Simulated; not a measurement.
CoSi:

```
Co Si
1.0
     4.43800    0.00000    0.00000
     0.00000    4.43800    0.00000
     0.00000    0.00000    4.43800
Co Si
4 4
Direct
  0.86000 0.64000 0.36000
  0.64000 0.36000 0.86000
  0.36000 0.86000 0.64000
  0.14000 0.14000 0.14000
  0.15700 0.34300 0.65700
  0.34300 0.65700 0.15700
  0.65700 0.15700 0.34300
  0.84300 0.84300 0.84300
```

Program: an electronic-structure code. Alike in all runs: task single point; level PBEsol; potentials or basis built-in PAW; cell as given; k mesh 5 × 5 × 5; cutoff (eV) 420; smearing fermi-dirac 0.05 eV.

Problem. Order these runs on this cell by their pressure, lowest first.
A. spin collinear, ferromagnetic start; fixed moment (μB) 8.0
B. spin collinear, ferromagnetic start; fixed moment (μB) 10.0
C. spin collinear, ferromagnetic start; fixed moment (μB) 12.0
D. spin collinear, program default start; fixed moment (μB) 0.0
E. spin collinear, ferromagnetic start; fixed moment (μB) 4.0

Solution. D (-7.2 GPa), E (0.0 GPa), A (17.6 GPa), B (27.6 GPa), C (38.2 GPa).

Caveats: the total moment is fixed, so each spin has its own Fermi level; the PAW data sets come from PBE, with cores solved anew for the run's functional, which leaves a small shift of forces and pressure; the thresholds are loose for stress; the pressure on the cell as given is tens of GPa (some runs).

Time and hardware: 5 timed runs behind this (PBEsol single point; inputs of 8 atoms) took 1.5 to 4.1 s of wall time each (median 3.2 s), on 4 threads of Arm Neoverse V2. Launch command: `dft run input.yaml --threads 4 --pin off --max-ram 11264MiB --backend cpu --events-out ev --progress --plain --runs-dir out`. The hosts were shared, and the program was a development build.
